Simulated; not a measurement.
# Sn as a strained film

Computed with DFT PBEsol, scalar-relativistic, plane waves, PAW. Settings: 420 eV cutoff, 12×12×8 k-mesh, Gaussian smearing of 0.10 eV, no spin polarisation.

Starting point, cell and atoms relaxed:

```
Sn
1.0
     3.27035    3.27035    0.00000
    -3.27035    3.27035    0.00000
     0.00000    0.00000    6.54070
Sn
4
Cartesian
  0.0000 0.0000 3.2704
  -1.6352 1.6352 1.6352
  0.0000 3.2704 0.0000
  1.6352 1.6352 4.9055
```

The a-b plane is strained alike in both directions, as on a substrate, while c and the atoms relax within the symmetry that the strain leaves. Stress is positive in compression; energies are free energies at the smearing used, per atom. In a metal the modulus and the response of c depend on the k mesh and the smearing, and in simple metals such as Al they can be off by tens of per cent.

| strain (%) | c (Å) | σ in plane (GPa) | ΔE (meV/atom) |
| --- | --- | --- | --- |
| -3.0 | 6.7355 | 2.05 | 12.91 |
| -2.0 | 6.6692 | 1.32 | 5.56 |
| -1.0 | 6.6035 | 0.63 | 1.33 |
| +0.0 | 6.5407 | -0.03 | 0.00 |
| +1.0 | 6.4711 | -0.60 | 1.35 |
| +2.0 | 6.4034 | -1.14 | 5.17 |
| +3.0 | 6.3348 | -1.65 | 11.25 |

Question: Get the biaxial modulus twice, from the stresses and from the energies of the innermost pair.

Answer: From stress: M = −Δσ/Δε = (0.63 − (-0.60)) / 0.020 = 61 GPa. Two in-plane directions each store σε/2, so the energy density is Mε²: M = (mean ΔE)/(V ε²) = 1.34 meV / (34.977 Å³ × 0.010²) × 0.16022 GPa Å³/meV = 61 GPa. The two agree.

Question: How well does Mε², with M from the stresses, predict the outermost points?

Answer: 12.1 meV predicted against 12.9 computed at -3.0 %; 12.1 meV predicted against 11.2 computed at +3.0 %. Compression costs more than stretching, the usual sign of bonds that stiffen as they shorten.

Question: How does c respond, and up to what thickness can a film with 1 % or 2 % misfit stay coherent on a thick substrate?

Answer: c answers with ε_c = −1.01 ε. In an isotropic solid that ratio is 2ν/(1 − ν), so ν = r/(2 + r) = 0.34. A film of thickness h stores Mε²h per area, 6.1 mJ/m² per nm at 1 %. The Matthews–Blakeslee balance for pure edge misfit dislocations, h = b/(8πf(1 + ν)) × (ln(h/b) + 1), with b taken as the in-plane vector a = 4.62 Å, solved by iteration, gives 4.5 nm at f = 1 % and 1.5 nm at 2 %. This is an isotropic estimate in which the moduli cancel; the real Burgers vector, glide system, anisotropy and slow kinetics can shift it by a factor of a few, mostly upward.

Wall time of the runs with 4 atoms in the input, where recorded: PBEsol single point, 36 s on one thread of Arm Neoverse V1; PBEsol cell relaxation (6 runs), 3.3 to 3.8 min each on one thread of Intel Xeon Platinum 8259CL (Skylake/Cascade Lake). Launch command: `dft run input.yaml --threads 1 --pin off --max-ram 2560MiB --backend cpu --events-out ev --progress --plain --runs-dir out`. The times give a sense of scale, and aren't a controlled comparison. The hosts were shared, so the times are rough. The program was a development build.
